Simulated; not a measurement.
SiO₂: ¹⁷O nuclear quadrupole resonance

Cell: a COD entry whose atoms were relaxed with PBE, the cell held.

```cif
data_SiO2
_symmetry_space_group_name_H-M 'P3_121'
_symmetry_Int_Tables_number 152
_cell_length_a 4.9158
_cell_length_b 4.9158
_cell_length_c 5.4091
_cell_angle_alpha 90.000
_cell_angle_beta 90.000
_cell_angle_gamma 120.000
loop_
_atom_site_label
_atom_site_type_symbol
_atom_site_symmetry_multiplicity
_atom_site_Wyckoff_symbol
_atom_site_fract_x
_atom_site_fract_y
_atom_site_fract_z
Si Si 3 a 0.5338 0.0000 0.3333
O O 6 c 0.1361 0.4096 0.8870
```

One atom of each set is listed.

The numbers come from a DFT calculation (PBE, plane waves and PAW (field gradients read without the response of the frozen cores, which leaves them typically 4 to 6 % off), scalar-relativistic, 420 eV cutoff, Γ-centred 5×5×4 k-points, Fermi–Dirac smearing 0.02 eV).

¹⁷O: I = 5/2, Q = -25.58 mb (year-2017 value). Static lattice, zero field.

Task: The simulated lines lie at 0.954, 1.77 MHz. What are |C_Q|, η and |V_zz| at O?

Result: For I = 5/2 and η = 0 the lines are 3|C_Q|/20 and twice that; η pulls their ratio below 2. Here |C_Q| = 5.96 MHz, η = 0.25 and |V_zz| = 9.63 × 10²¹ V/m². The calculation gives V_zz positive; the lines don't show the sign. The site has 2 Si at 1.62–1.63 Å, angle 141°.

At O V_zz runs parallel to the line that joins its two neighbours (within 1°).

Cost: the run behind this (9 atoms in its input) needed 24 s of wall time on one thread of Intel Xeon Platinum 8259CL (Skylake/Cascade Lake), with a peak memory of 0.43 GiB. The command was `dft run input.yaml --threads 1 --pin off --max-ram 3072MiB --backend cpu --events-out ev --progress --plain --runs-dir out`. The host was shared with other jobs. The program was a development build.
